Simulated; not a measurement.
Runs of the program on PRu. Symmetry: Pnma, No. 62, orthorhombic system. Conventional cell: a = 5.533 Å, b = 3.185 Å, c = 6.131 Å, α = 90.00°, β = 90.00°, γ = 90.00°. Ru (site symmetry m) is surrounded by 6 P at 2.33 to 2.55 Å. Around P (site symmetry m) lie 6 Ru at 2.33 to 2.55 Å. The cell is a database's computed one.

```csv
task,level,cell,points for each segment of the path,gap on the mesh (eV),pressure (GPa),relaxed volume (Å³/atom),largest force (eV/Å)
relaxation of cell and atoms,LDA,relaxed,-,none,0.0,(b),0.01
band structure,PBEsol,as given,10,none,(a),-,0.17
band structure,LDA,as given,10,none,-8.3,-,0.11
relaxation of cell and atoms,revPBE+D3(BJ),relaxed,-,-,0.0,12.87,-
```

Alike in all rows: potentials or basis built-in PAW; no spin polarisation; k mesh 5 × 8 × 5; cutoff (eV) 420; smearing fermi-dirac 0.05 eV.

**Question.** Fill in the values left out.

**Answer.** (a) -4.4; (b) 12.95.

Caveats: the PAW data sets come from PBE, with cores solved anew for the run's functional, which leaves a small shift of forces and pressure; the plane-wave basis is chosen anew once the cell has moved, so the energies of steps on either side of that aren't comparable (some runs).

A k mesh can miss the band edges, and the runs leave out spin-orbit coupling on Ru.

A gap of «none» marks a metal or a gap under the smearing width.

Wall time of the runs with 8 atoms in the input: PBEsol band structure, 3.4 s; LDA band structure, 4.8 s; LDA cell relaxation, 9.6 s; revPBE+D3(BJ) cell relaxation, 20 s. They ran on 4 threads of AMD EPYC 9R45 (Zen 5) or Intel Xeon 6975P-C (Granite Rapids). This isn't a like-for-like benchmark. The hosts were shared, and the program was a development build.
